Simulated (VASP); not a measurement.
CuO (Tenorite):

```
CELL_PARAMETERS angstrom
2.34185 -1.71130 0.00000
2.34185 1.71130 0.00000
-0.85003 0.00000 5.05787
ATOMIC_POSITIONS crystal
Cu 0.50000 0.00000 0.50000
Cu 0.00000 0.50000 0.00000
O 0.41840 0.58160 0.75000
O 0.58160 0.41840 0.25000
```

Base run:

| Quantity | Value |
| --- | --- |
| Program | VASP 6.6.1 |
| Functional | PBE |
| Potentials or basis | VASP PAW PBE potentials, release 64 (Cu, O) |
| Cutoff | 520 eV |
| k mesh | 10 × 10 × 5 |
| Occupations | gaussian, width 0.012 eV |
| Spin | no spin polarisation |

Its results: pressure 6.3 GPa; largest force 0.219 eV/Å.

Task: The run is repeated on the same cell with these changes: functional from PBE to MS2; occupations from gaussian, width 0.012 eV to fermi-dirac, width 0.05 eV. What comes out?

Result: Pressure -1.1 GPa; largest force 0.277 eV/Å.

Caveats: the run has no spin polarisation; the PAW data sets were made with another functional, which shifts forces and pressure a little (some runs).

Wall times with 4 atoms in the input: PBE single point, 43 s; MS2 band structure, 4.8 min. They ran on one MPI rank of Intel Xeon 6975P-C (Granite Rapids). Launch command: `mpirun -np 1 vasp_std > vasp.out`. This isn't a like-for-like benchmark. The hosts were shared with other jobs.
